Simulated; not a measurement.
**CuAu: the effect of functional**

CuAu:

```
Au Cu
1.0
     1.45261    0.83867    4.28436
    -1.45261    0.83867    4.28436
     0.00000   -1.67733    4.28436
Au Cu
1 1
Direct
  0.00000 0.00000 0.00000
  0.50000 0.50000 0.50000
```

The cell comes from a database or a generator and needn't be the stable form of this composition.

The cell isn't the ideal one: volume scaled by 1.02.

Alike in all runs:

| Property | Result |
| --- | --- |
| Program | unnamed code |
| Task | single point |
| Potentials or basis | all-electron LAPW, scalar-relativistic |
| Cutoff | 269 eV (chosen from the basis error) |
| Basis error allowed | 0.001 eV/atom |
| k mesh | 11 × 11 × 11 |
| Occupations | fermi-dirac, width 0.05 eV |
| Spin | no spin polarisation |

One run gave: pressure -14.9 GPa. Which functional did it use?
A. r2SCAN
B. LDA
C. PBEsol

B.

```csv
functional,pressure (GPa)
LDA,-14.9
PBEsol,-10.3
r2SCAN,-7.1
```

Runs at the PBE level aren't shown here.

Wall times with 2 atoms in the input: PBEsol single point, 53 s; LDA single point, 60 s; r2SCAN single point, 65 s. They ran on one thread of Intel Xeon at 2.7 GHz. Each time covers all that its run computed. The hosts were shared, and the program was a development build.
